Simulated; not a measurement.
# Mg3Au: a short molecular-dynamics run

What does Mg3Au do over 40 steps of 2 fs under a Langevin thermostat at 2000 K? The cell is a database structure of 8 atoms, taken as it stands, without a relaxation.

Program: an electronic-structure code. Level of theory: DFT PBE, plane waves, PAW, scalar-relativistic, no spin polarisation. These are calculated values, not measurements.

**1. Starting point**

The cell holds 8 atoms (Au2Mg6): a = 4.649 Å, b = 4.649 Å, c = 8.477 Å, α = 90.00°, β = 90.00°, γ = 120.00°.

Coordinates:

```xyz
8
Lattice="4.6491 0.0000 0.0000 -2.3245 4.0262 0.0000 0.0000 0.0000 8.4765" Properties=species:S:1:pos:R:3 pbc="T T T"
Mg   -0.0002    2.6843    4.9418
Mg    2.3243    1.3419    0.7036
Mg   -0.0002    2.6843    7.7730
Mg    2.3245    1.3423    3.5347
Au    0.0000    0.0000    2.1191
Au    0.0000    0.0000    6.3574
Mg   -0.0002    2.6843    2.1191
Mg    2.3243    1.3419    6.3574
```

**2. Dynamics**

Contents of input.yaml:

```yaml
crystal:
  lattice:
    - [4.649063, 0.0, 0.0]
    - [-2.324531, 4.026209, 0.0]
    - [0.0, 0.0, 8.476524]
  atoms:
    - { symbol: Mg, position: [0.3333, 0.6667, 0.583] }
    - { symbol: Mg, position: [0.6666, 0.3333, 0.083] }
    - { symbol: Mg, position: [0.3333, 0.6667, 0.917] }
    - { symbol: Mg, position: [0.6667, 0.3334, 0.417] }
    - { symbol: Au, position: [0.0, 0.0, 0.25] }
    - { symbol: Au, position: [0.0, 0.0, 0.75] }
    - { symbol: Mg, position: [0.3333, 0.6667, 0.25] }
    - { symbol: Mg, position: [0.6666, 0.3333, 0.75] }
kpoints:
  mp_grid: { grid: [4, 4, 2] }
magnetization:
  spin_polarized: false
scf:
  occupations: { method: fermi_dirac, width: 0.05 }
  mixing: { preconditioner: local_kerker }
hamiltonian:
  pseudopotentials: { kind: paw }
  xc: pbe
basis:
  ecutwfc: "14.7 Ry"
md:
  timestep: 2.0
  n_steps: 40
  ensemble: nvt_langevin
  temperature: 2000.0
  initial_velocities: maxwell_boltzmann
  seed: 376864
```

Command:

```console
> dft run input.yaml --threads 2 --pin off --max-ram 2560MiB --backend cpu --events-out ev --progress --plain --runs-dir out
```

**Question.** What will these runs give? Wanted: temperature, first and last step; temperature, second half; potential energy, second half; mean square displacement, second half.

**Answer**, as computed:

| quantity | value |
| --- | --- |
| length | 40 steps of 2 fs |
| temperature, first and last step | 1750 and 1222 K |
| temperature, second half | mean 1341 K, from 1030 to 1782 K |
| potential energy, second half | +130 meV/atom from the start |
| mean square displacement, second half | Mg 0.122, Au 0.037 Å² |

**Reading.** Against a set 2000 K the second half averages 1341 K with a spread of 194 K (in equilibrium 8 atoms would scatter by about 577 K, over a far longer run); 130 meV/atom has gone into potential energy, and a thermostat that acts over some 100 fs has not made it up in 80 fs. The farthest move is 0.54 Å, against a mean nearest distance of 2.8 Å at the start: no atom has changed site so far. Settings off the usual here: scf.mixing.preconditioner, basis.ecutwfc; they were drawn at random, not all are sound, and the numbers needn't be the system's own. Averages from a run of 80 fs with 8 atoms are rough. The cutoff lies under what these potentials recommend, so forces and energies are not converged in the basis.

Timing: the run behind this (8 atoms in its input) took 2.1 min on 2 threads of Arm Neoverse N1, with a peak memory of 0.36 GiB. The host was shared, so the time is rough. The program was a development build.
